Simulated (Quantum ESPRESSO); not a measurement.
TiNi: Wannier functions with PBEsol

Crystal: TiNi.

```xyz
2
Lattice="2.9881 0.0000 0.0000 0.0000 2.9881 0.0000 0.0000 0.0000 2.9881" Properties=species:S:1:pos:R:3 pbc="T T T"
Ni    0.0000    0.0000    0.0000
Ti    1.4940    1.4940    1.4940
```

The cell comes from a database or a generator and needn't be the stable form of this composition.

```json
{"Program": "Quantum ESPRESSO 7.5", "Task": "Wannier functions", "Functional": "PBEsol", "Potentials or basis": "GBRV 1.5 PBEsol", "Cutoff": "612 eV", "Density cutoff": "4898 eV", "k mesh": "7 × 7 × 7", "Occupations": "fermi-dirac, width 0.05 eV", "Spin": "collinear spin, ferromagnetic start", "Starting moments": "[1.0, 1.0] μB", "Iterations": "0", "Mixing beta": "0.3", "Most SCF iterations": "120", "SCF threshold": "4e-10 Ry", "k mesh for the Wannier functions": "5 × 5 × 5", "Projections": "Ni spd, Ti spd"}
```

The pressure is -3.4 GPa and the band gap on the k mesh is none (metal or under the smearing width). The net moment is 0.00 μB per cell and the absolute moment is 0.00 μB per cell. The valence electrons inside the program's atomic spheres are Ni 16.98; Ti 9.99 and the total Wannier spread is 52.65 Å² over 36 functions. The RMS miss of the Wannier bands is 0.044 eV.

Levels at the corners of the path, in eV from the Fermi level:
Spin up:
```
point  band 13  band 14  band 15  band 16  band 17  band 18
    Γ    -2.02    -2.02     0.43     0.43     2.60     2.60
    X    -2.12    -1.71    -0.78    -0.64     0.62     0.62
    M    -1.31    -0.77     0.43     0.43     0.90     2.30
    Γ    -2.02    -2.02     0.43     0.43     2.60     2.60
    R    -2.19    -2.19    -1.28    -1.28     3.14     3.14
    X    -2.12    -1.71    -0.78    -0.64     0.62     0.62
    M    -1.31    -0.77     0.43     0.43     0.90     2.30
    R    -2.19    -2.19    -1.28    -1.28     3.14     3.14
```
Spin down:
```tsv
point	band 12	band 13	band 14	band 15	band 16	band 17	band 18	band 19
Γ	-2.02	-2.02	-2.02	0.43	0.43	2.60	2.60	2.60
X	-2.12	-2.12	-1.71	-0.78	-0.64	0.62	0.62	2.23
M	-2.79	-1.31	-0.77	0.43	0.43	0.90	2.30	2.30
Γ	-2.02	-2.02	-2.02	0.43	0.43	2.60	2.60	2.60
R	-2.19	-2.19	-2.19	-1.28	-1.28	3.14	3.14	6.09
X	-2.12	-2.12	-1.71	-0.78	-0.64	0.62	0.62	2.23
M	-2.79	-1.31	-0.77	0.43	0.43	0.90	2.30	2.30
R	-2.19	-2.19	-2.19	-1.28	-1.28	3.14	3.14	6.09
```

Spin up: Wannier functions:
```
function  nearest atom  distance (Å)  spread (Å²)  on-site energy from the reference level (eV)
       1          1 Ni          0.00         1.91                                          4.92
       2          1 Ni          0.15         1.95                                         10.36
       3          1 Ni          0.15         1.92                                         10.24
       4          1 Ni          0.12         1.94                                         10.19
       5          1 Ni          0.00         0.41                                         -2.01
       6          1 Ni          0.00         0.42                                         -2.02
       7          1 Ni          0.00         0.41                                         -2.01
       8          1 Ni          0.00         0.42                                         -2.03
       9          1 Ni          0.00         0.41                                         -2.01
      10          2 Ti          0.07         2.72                                         10.88
      11          2 Ti          0.87         3.79                                         15.28
      12          2 Ti          0.37         3.52                                         15.27
      13          2 Ti          0.60         3.60                                         15.13
      14          2 Ti          0.01         0.63                                          1.88
      15          2 Ti          0.01         0.59                                          2.01
      16          2 Ti          0.01         0.59                                          1.99
      17          2 Ti          0.02         0.64                                          1.81
      18          2 Ti          0.01         0.58                                          2.06
```
Spin down: Wannier functions:
| function | nearest atom | distance (Å) | spread (Å²) | on-site energy from the reference level (eV) |
| --- | --- | --- | --- | --- |
| 1 | 1 Ni | 0.00 | 1.81 | 4.85 |
| 2 | 1 Ni | 0.06 | 1.79 | 10.40 |
| 3 | 1 Ni | 0.10 | 1.83 | 10.38 |
| 4 | 1 Ni | 0.08 | 1.82 | 10.40 |
| 5 | 1 Ni | 0.00 | 0.42 | -2.03 |
| 6 | 1 Ni | 0.01 | 0.40 | -2.02 |
| 7 | 1 Ni | 0.01 | 0.40 | -2.02 |
| 8 | 1 Ni | 0.00 | 0.42 | -2.03 |
| 9 | 1 Ni | 0.00 | 0.41 | -2.04 |
| 10 | 2 Ti | 0.07 | 2.80 | 11.20 |
| 11 | 2 Ti | 0.50 | 3.33 | 15.27 |
| 12 | 2 Ti | 0.84 | 3.71 | 14.91 |
| 13 | 2 Ti | 0.88 | 3.92 | 14.94 |
| 14 | 2 Ti | 0.00 | 0.61 | 1.91 |
| 15 | 2 Ti | 0.01 | 0.66 | 1.88 |
| 16 | 2 Ti | 0.01 | 0.66 | 1.88 |
| 17 | 2 Ti | 0.01 | 0.58 | 2.01 |
| 18 | 2 Ti | 0.01 | 0.67 | 1.84 |

Parts of the spread (Å²): spin up: invariant 11.80, diagonal 2.067, off-diagonal 12.56, total 26.43; spin down: invariant 11.89, diagonal 2.696, off-diagonal 11.64, total 26.22. Against the direct bands the interpolation misses by 44 meV (root mean square) and 480 meV at most, for states up to 1 eV over the reference level.

Run time: 4.6 min on 1 thread of Arm Neoverse V1, with other jobs on the host, peak memory 0.16 GiB.

Caveat: the k mesh is coarse.
